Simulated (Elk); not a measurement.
The system is Ge.

```
Ge
1.0
     0.00000    2.82891    2.82891
     2.82891    0.00000    2.82891
     2.82891    2.82891    0.00000
Ge
2
Direct
  0.75000 0.75000 0.75000
  0.50000 0.50000 0.50000
```

Base run:

- Program: Elk 11.2.3 (patched build)
- Functional: r2SCAN
- Potentials or basis: APW+lo
- rgkmax: 8
- k mesh: 8 × 8 × 8
- Occupations: fermi-dirac, width 0.05 eV
- Spin: no spin polarisation

Its results: band gap on the k mesh 0.47 eV, indirect (least direct gap 0.48 eV).

Task: The run is repeated on the same cell with these changes: spin from no spin polarisation to spin-orbit coupling, no magnetisation; tasks from [0, 21, 33, 43, 53] to [0, 21]. What comes out?

Result: Band gap on the k mesh 0.38 eV, indirect (least direct gap 0.39 eV).

Caveats: this program builds an approximate local potential for meta-GGAs, so gaps lie well below those of generalised Kohn-Sham codes, and volumes and moduli can be off by 1 to 2 % and 10 %; some core charge leaks from the spheres; spin-orbit coupling enters by a second variation, which tends to give splittings of heavy p shells too low and no reliable volumes (some runs).

Wall times with 2 atoms in the input: r2SCAN band structure, 38 s; r2SCAN band structure with spin-orbit coupling, 2.9 min. They ran on 4 threads of AMD EPYC 9R45 (Zen 5). Launch command: `OMP_NUM_THREADS=4 elk`. The times give a sense of scale, and aren't a controlled comparison. The hosts were shared with other jobs, which can slow a run.
